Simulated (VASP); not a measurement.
# GaAs (Pmm2) in VASP: notebook

The runs below take GaAs through single point, with PBEsol.

Everything below comes from runs of VASP 6.6.1. Logs are shortened: lines on timing, memory, paths and dates and some standing lists are left out, and cuts for length are marked.

## (1) Starting point

It takes space group Pmm2 (No. 25, orthorhombic). Conventional cell: a = 2.675 Å, b = 5.269 Å, c = 2.822 Å, α = 90.00°, β = 90.00°, γ = 90.00°. As (site symmetry mm2) is surrounded by 4 As at 2.68 to 2.82 Å and 2 Ga at 2.82 Å. Ga (site symmetry mm2) is surrounded by 4 Ga at 2.68 to 2.82 Å and 2 As at 2.82 Å.

Measurements of this composition are mostly on another form, of space group No. 216.

## (2) Single point, PBEsol

INCAR

```
SYSTEM = GaAs
PREC = Accurate ; ENCUT = 1400
EDIFF = 1E-6 ; ISMEAR = 0
SIGMA = 0.05 ; LREAL = .FALSE.
LASPH = .TRUE. ; NELM = 100
ALGO = Normal ; ISIF = 2
LWAVE = .FALSE. ; LCHARG = .FALSE.
GGA = PS ; NBANDS = 16
ADDGRID = .FALSE.
```

KPOINTS

```
Automatic mesh
0
G
  6 3 6
  0 0 0
```

POSCAR

```
GaAs
1.0
    2.6750630000      0.0000000000      0.0000000000
    0.0000000000      5.2694780000      0.0000000000
    0.0000000000      0.0000000000      2.8221000000
As Ga
1 1
Direct
    0.0000000000      0.0000000000      0.0006130000
    0.0000000000      0.5000000000      0.6493870000
```

Potentials or basis: VASP PAW PBE potentials, release 64 (As, Ga_h).

On the command line:

```console
cat potpaw_PBE.64/As/POTCAR potpaw_PBE.64/Ga_h/POTCAR > POTCAR
mpirun -np 1 vasp_std > vasp.out
```

OUTCAR:

```text
SYSTEM = GaAs
   PREC = Accurate
   ENCUT = 1400
   EDIFF = 1E-6
   ISMEAR = 0
   LREAL = .FALSE.
   LASPH = .TRUE.
   NELM = 100
   ISIF = 2
   GGA = PS

 Found     32 irreducible k-points:

 Following reciprocal coordinates:
            Coordinates               Weight
  0.000000  0.000000  0.000000      1.000000
  0.166667  0.000000  0.000000      2.000000
  0.333333  0.000000  0.000000      2.000000
  0.500000  0.000000  0.000000      1.000000
  0.000000  0.333333  0.000000      2.000000
  0.166667  0.333333  0.000000      4.000000
   k-points           NKPTS =     32   k-points in BZ     NKDIM =     32   number of bands    NBANDS=     16
   number of dos      NEDOS =    301   number of ions     NIONS =      2
   total plane-waves  NPLWV =  82944
   dimension x,y,z NGX =    36 NGY =   64 NGZ =   36
   dimension x,y,z NGXF=    72 NGYF=  128 NGZF=   72
   ions per type =               1   1
   NGX,Y,Z   is equivalent  to a cutoff of  22.37, 20.19, 21.21 a.u.
   NGXF,Y,Z  is equivalent  to a cutoff of  44.75, 40.38, 42.41 a.u.
 SYSTEM =  GaAs
   PREC   = accura    normal or accurate (medium, high low for compatibility)
   ISTART =      0    job   : 0-new  1-cont  2-samecut
   ICHARG =      2    charge: 1-file 2-atom 10-const
   ISPIN  =      1    spin polarized calculation?
   LNONCOLLINEAR =      F non collinear calculations
   LSORBIT =      F    spin-orbit coupling
   LASPH  =      T    aspherical Exc in radial PAW
   ENCUT  = 1400.0 eV 102.90 Ry   10.14 a.u.   8.16 16.08  8.61*2*pi/ulx,y,z
   NELM   =    100;   NELMIN=  2; NELMDL= -5     # of ELM steps
   EDIFF  = 0.1E-05   stopping-criterion for ELM
   LREAL  =      F    real-space projection
   EDIFFG = 0.1E-04   stopping-criterion for IOM
   NSW    =      0    number of steps for IOM
   IBRION =     -1    ionic relax: 0-MD 1-quasi-New 2-CG
   NFREE  =      0    steps in history (QN), initial steepest desc. (CG)
   ISIF   =      2    stress and relaxation
   ISYM   =      2    0-nonsym 1-usesym 2-fastsym
   POTIM  = 0.5000    time-step for ionic-motion
   TEBEG  =    0.0;   TEEND  =   0.0 temperature during run
   PSTRESS=    0.0 pullay stress
   NELECT =      18.0000    total number of electrons
   NUPDOWN=      -1.0000    fix difference up-down
   EMIN   =  10.00;   EMAX   =-10.00  energy-range for DOS
   EFERMI =   0.00;   METHOD = LEGACY
   ISMEAR =     0;   SIGMA  =   0.05  broadening in eV -4-tet -1-fermi 0-gaus
   EFERMI_NEDOS =   21; number of points for ismear=-14 and -15
   IALGO  =     38    algorithm
   IMIX   =      4    mixing-type and parameters
     AMIX     =   0.40;   BMIX     =  1.00
     AMIX_MAG =   1.60;   BMIX_MAG =  1.00
  volume/ion in A,a.u.               =      19.89       134.23
  Fermi-wavevector in a.u.,A,eV,Ry     =   1.256824  2.375052 21.491839  1.579606
  Thomas-Fermi vector in A             =   2.390513
   LORBIT       =      0    0 simple, 1 ext, 2 COOP (PROOUT), +10 PAW based schemes
   GGA     = PS    functional components
   LHFCALC =     F    Hartree Fock is set to
   AEXX    =    0.0000 exact exchange contribution
   IVDW    =     0    specifies the selected vdW correction
   LEPSILON=     F    determine dielectric tensor
   LRPA    =     F    only Hartree local field effects (RPA)
 non-spin polarized calculation
 Gauss-broadening in eV      SIGMA  =   0.05
  energy-cutoff  :     1400.00
  volume of cell :       39.78
 maximum number of plane-waves:      4780
 NGX is ok and might be reduce to    36
   NGX = 17   NGY = 33   NGZ = 17

 number of electron      18.0000003 magnetization

 Free energy of the ion-electron system (eV)
  ---------------------------------------------------
  ext. energy  EPLUGINS =         0.00000000
  ---------------------------------------------------
  free energy    TOTEN  =        -8.40407067 eV

  energy without entropy =       -8.40299141  energy(sigma->0) =       -8.40353104

 E-fermi :   6.1313     XC(G=0): -10.6505

 val. band max:        6.1216926104   @ k =   0.3333   0.0000   0.5000
 cond. band min:       6.1825647127   @ k =   0.5000   0.3333   0.5000
 fundamental gap:      0.0608721024
 Fermi energy:         6.1313146923

 k-point     1 :       0.0000    0.0000    0.0000
  band No.  band energies     occupation
      1      -9.0574      2.00000
      2      -8.9608      2.00000
      3      -8.7070      2.00000
      4      -8.6233      2.00000
      5      -8.5769      2.00000
      6      -7.7895      2.00000
[... 8 lines left out ...]
     15      17.6466      0.00000
     16      18.1376      0.00000

 k-point     2 :       0.1667    0.0000    0.0000
  band No.  band energies     occupation
      1      -8.9875      2.00000
      2      -8.9010      2.00000
      3      -8.7019      2.00000
      4      -8.6797      2.00000
      5      -8.6187      2.00000
      6      -7.2572      2.00000
[... 8 lines left out ...]
     15      17.3639      0.00000
     16      18.3885      0.00000

 k-point     3 :       0.3333    0.0000    0.0000
  band No.  band energies     occupation
      1      -8.9370      2.00000
      2      -8.7884      2.00000
      3      -8.7070      2.00000
      4      -8.7012      2.00000
      5      -8.6914      2.00000
      6      -5.7338      2.00000
[... 8 lines left out ...]
     15      18.9477      0.00000
     16      19.7924      0.00000

 k-point     4 :       0.5000    0.0000    0.0000
  band No.  band energies     occupation
      1      -8.9215      2.00000
      2      -8.8408      2.00000
      3      -8.7419      2.00000
      4      -8.6862      2.00000
      5      -8.6050      2.00000
      6      -4.2847      2.00000
[... 8 lines left out ...]
     15      19.9963      0.00000
     16      20.3748      0.00000

 k-point     5 :       0.0000    0.3333    0.0000
  band No.  band energies     occupation
      1      -9.0553      2.00000
      2      -8.9240      2.00000
      3      -8.7098      2.00000
      4      -8.6236      2.00000
      5      -8.5769      2.00000
      6      -7.6337      2.00000
[... 8 lines left out ...]
     15      16.9020      0.00000
     16      17.8086      0.00000

 k-point     6 :       0.1667    0.3333    0.0000
  band No.  band energies     occupation
      1      -8.9871      2.00000
      2      -8.8696      2.00000
      3      -8.7042      2.00000
      4      -8.6835      2.00000
      5      -8.6187      2.00000
      6      -7.0962      2.00000
[... 8 lines left out ...]
     15      18.4170      0.00000
     16      18.8778      0.00000

 [... further k-points ...]

------------------------ aborting loop because EDIFF is reached ----------------------------------------

  FORCE on cell =-STRESS in cart. coord.  units (eV):
  Direction    XX          YY          ZZ          XY          YZ          ZX
  --------------------------------------------------------------------------------------
  -------------------------------------------------------------------------------------
  Total       -0.7183822     -0.4030290     -1.3345887      0.0000000      0.0000000      0.0000000
  in kB      -28.9329122    -16.2320308    -53.7506857      0.0000000      0.0000000      0.0000000
  external PRESSURE =     -32.9718763 kB  Pullay stress =       0.0000000 kB

 VOLUME and BASIS-vectors are now :
 -----------------------------------------------------------------------------
  energy-cutoff  :     1400.00
  volume of cell :       39.78
      direct lattice vectors                 reciprocal lattice vectors
     2.675063000  0.000000000  0.000000000     0.373822972  0.000000000  0.000000000
     0.000000000  5.269478000  0.000000000     0.000000000  0.189772118  0.000000000
     0.000000000  0.000000000  2.822100000     0.000000000  0.000000000  0.354346054

 POSITION                                       TOTAL-FORCE (eV/Angst)
 -----------------------------------------------------------------------------------
      0.00000      0.00000      0.00173         0.000000      0.000000     -0.090354
      0.00000      2.63474      1.83264         0.000000      0.000000      0.090354
 -----------------------------------------------------------------------------------
    total drift:                                0.000000      0.000000      0.001133

  FREE ENERGIE OF THE ION-ELECTRON SYSTEM (eV)
  ---------------------------------------------------
  free  energy   TOTEN  =        -8.4040706696 eV

  energy  without entropy=       -8.4029914143  energy(sigma->0) =       -8.40353104
```

It took 26 s on 1 thread of Intel Xeon 6975P-C (Granite Rapids), shared host; peak memory 0.31 GiB.

These settings aren't checked as converged: the numbers below hold their error.

What came out:

- Free energy: -8.4041 eV
- Pressure: -3.3 GPa
- Largest force: 0.090 eV/Å
- Band gap on the k mesh: none (metal or under the smearing width)

Caveat: the k mesh is coarse (spacing up to 0.40 Å⁻¹), so the values aren't converged; the PAW data sets were made with another functional, which shifts forces and pressure a little.

## (3) Single point, PBEsol

INCAR is that of step 2.

KPOINTS is that of step 2.

POSCAR

```
GaAs
1.0
    2.6750630000      0.0000000000      0.0000000000
    0.0000000000      5.2694780000      0.0000000000
    0.0000000000      0.0000000000      2.8221000000
As Ga
1 1
Direct
    0.0141310000      0.0026390000     -0.0361220000
   -0.0024510000      0.4976780000      0.6388620000
```

Potentials or basis: VASP PAW PBE potentials, release 64 (As, Ga_h).

On the command line:

```console
cat potpaw_PBE.64/As/POTCAR potpaw_PBE.64/Ga_h/POTCAR > POTCAR
mpirun -np 1 vasp_std > vasp.out
```

Wall time 44 s (1 thread of Intel Xeon 6975P-C (Granite Rapids), shared host); peak memory 0.37 GiB.

The run converged, but some of its settings lie outside the range that counts as converged, so its numbers aren't taken as properties of the crystal.

Results:

* Free energy: -8.4090 eV
* Pressure: -3.2 GPa
* Largest force: 0.101 eV/Å
* Band gap on the k mesh: none (metal or under the smearing width)

Caveat: the k mesh is coarse (spacing up to 0.40 Å⁻¹), so the values aren't converged; the PAW data sets were made with another functional, which shifts forces and pressure a little.

## (4) Single point, PBEsol

INCAR, as its differences from that of step 3:

```diff
@@ -1,3 +1,3 @@
 SYSTEM = GaAs
-PREC = Accurate ; ENCUT = 1400
+PREC = Accurate ; ENCUT = 700
 EDIFF = 1E-6 ; ISMEAR = 0
```

KPOINTS

```
Automatic mesh
0
G
  9 5 8
  0 0 0
```

POSCAR

```
GaAs
1.0
    2.6750630000      0.0000000000      0.0000000000
    0.0000000000      5.2694780000      0.0000000000
    0.0000000000      0.0000000000      2.8221000000
As Ga
1 1
Direct
    0.0000000000      0.0000000000      0.0006130000
    0.0000000000      0.5000000000      0.6493870000
```

On the command line:

```console
cat potpaw_PBE.64/As/POTCAR potpaw_PBE.64/Ga_h/POTCAR > POTCAR
mpirun -np 1 vasp_std > vasp.out
```

Wall time 22 s (1 thread of Intel Xeon 6975P-C (Granite Rapids), shared host); peak memory 0.22 GiB.

The run converged, but some of its settings lie outside the range that counts as converged, so its numbers aren't taken as properties of the crystal.

Results:

```yaml
Free_energy: -8.2613 eV
Pressure: -3.5 GPa
Largest_force: 0.085 eV/Å
Band_gap_on_the_k_mesh: none (metal or under the smearing width)
```

Caveat: the PAW data sets were made with another functional, which shifts forces and pressure a little.

## (5) The reference run

An earlier run on the cell as given: functional PBE; potentials or basis VASP PAW PBE potentials, release 64 (As, Ga_d); cutoff 520 eV; k mesh 10 × 5 × 9; occupations fermi-dirac, width 0.05 eV; no spin polarisation.

* Pressure: 0.1 GPa
* Largest force: 0.059 eV/Å
* Band gap on the k mesh: none (metal or under the smearing width)
